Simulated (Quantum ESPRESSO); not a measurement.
HgSe under changes of volume

One of the cells (24.506 Å³/atom); the others are scaled copies at fixed shape and fractional positions:

```
Hg Se
1.0
     0.00000    2.90461    2.90461
     2.90461    0.00000    2.90461
     2.90461    2.90461    0.00000
Hg Se
1 1
Direct
  0.00000 0.00000 0.00000
  0.50000 0.50000 0.50000
```

Measurements of this composition are mostly on another form, of space group No. 216.

| Quantity | Value |
| --- | --- |
| Program | Quantum ESPRESSO 7.5 |
| Functional | LDA |
| Potentials or basis | GBRV 1.5 LDA |
| Cutoff | 612 eV |
| Density cutoff | 4898 eV |
| k mesh | 8 × 8 × 8 |
| Occupations | fermi-dirac, width 0.05 eV |
| Spin | no spin polarisation |

```csv
volume (Å³/atom),energy over the lowest point (meV/atom),pressure (GPa)
23.035,0.00,-2.8
23.525,10.65,-4.1
24.015,25.03,-5.3
24.506,42.60,-6.2
24.996,62.99,-7.1
25.486,85.73,-7.8
25.976,?,?
```

Question: What does the run at 25.976 Å³/atom give?

Answer: Energy over the lowest point 110.59 meV/atom; pressure -8.4 GPa.

Worked out: A Birch-Murnaghan fit of order 3 (a polynomial in V^(-2/3)) to the other rows has no minimum within the range. It gives 110.56 meV/atom at 25.976 Å³/atom, against the run's 110.59, and -dE/dV = -8.4 GPa, against -8.4.

Energies are extrapolated to zero smearing.

Run times: 7 timed runs behind this (LDA single point; inputs of 2 atoms) took 11 to 14 s of wall time each (median 12 s), on 2 MPI ranks of Intel Xeon Platinum 8488C (Sapphire Rapids). Launch command: `OMP_NUM_THREADS=1 mpirun -n 2 pw.x -nk 2 -in pw.in > pw.out`. The hosts were shared, so the times are rough.
